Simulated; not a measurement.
## Be2BH3O5: field gradients at two levels of theory

Cell: a Materials Project structure (computed, not necessarily an observed phase).

Space group Cc (No. 9); a = 7.7457, b = 4.4278, c = 10.8068 Å, β = 92.03°.

```
site  Wyckoff  site symmetry       x       y       z
 Be1       4a              1  0.6701  0.0011  0.8052
 Be3       4a              1  0.3302  0.9996  0.7013
   B       4a              1  0.5001  0.5002  0.7510
  H7       4a              1  0.5672  0.0006  0.9898
  H9       4a              1  0.2665  0.8077  0.5079
 H10       4a              1  0.2660  0.1906  0.5077
 O13       4a              1  0.6828  0.0042  0.9554
 O15       4a              1  0.1542  0.1540  0.7512
 O16       4a              1  0.4995  0.1885  0.7507
 O17       4a              1  0.3457  0.6543  0.7508
 O21       4a              1  0.3220  0.9987  0.5467
```

One atom of each set is listed; the run and its k-mesh use a cell of 22 atoms with edges of 4.46, 4.46, 10.81 Å.

First run. Method: Kohn–Sham DFT, PBE, plane waves and PAW, scalar-relativistic, 420 eV cutoff, Γ-centred 6×6×3 k-points, Fermi–Dirac smearing 0.02 eV.

```tsv
site	V_zz (10²¹ V/m²)	η
Be1	-0.27	0.10
Be3	-0.044	0.26
B	2.45	0.02
H7	3.69	0.01
H9	2.00	0.12
H10	1.86	0.13
O13	10.64	0.08
O15	6.18	0.72
O16	5.89	0.80
O17	6.12	0.80
O21	-10.37	0.74
```

Second run. The same atoms and settings, except that the functional is r2SCAN and the cutoff is 500 eV.

(1) Given the first result, estimate the second.

## Answers

(1) 

```csv
site,V_zz,η,change of V_zz
Be1,-0.27,0.09,0.00
Be3,-0.042,0.29,0.00
B,2.60,0.02,+0.15
H7,3.62,0.01,-0.07
H9,1.90,0.12,-0.10
H10,1.76,0.14,-0.10
O13,11.10,0.07,+0.46
O15,6.27,0.69,+0.09
O16,5.96,0.76,+0.07
O17,6.19,0.77,+0.07
O21,-10.68,0.75,-0.31
```

The largest change of V_zz is on O13, from 10.64 to 11.10. In per cent, |V_zz| changes by +6 on B, -5 to -2 on H, +1 to +4 on O (all sites that start above 0.5).

The lattice is static: at room temperature water may turn and average the couplings of its hydrogen.
For the second run: The largest force is 0.5 eV/Å, so the atoms aren't at the calculated equilibrium and relaxing them would move these values.

Time and hardware: of two timed runs behind this (inputs of 22 atoms), the shorter took 60 s of wall time and the longer 1.8 min, on one thread of Arm Neoverse V2. Launch command: `dft run input.yaml --threads 1 --pin off --max-ram 2560MiB --backend cpu --events-out ev --progress --plain --runs-dir out`. The hosts were shared, and the program was a development build.
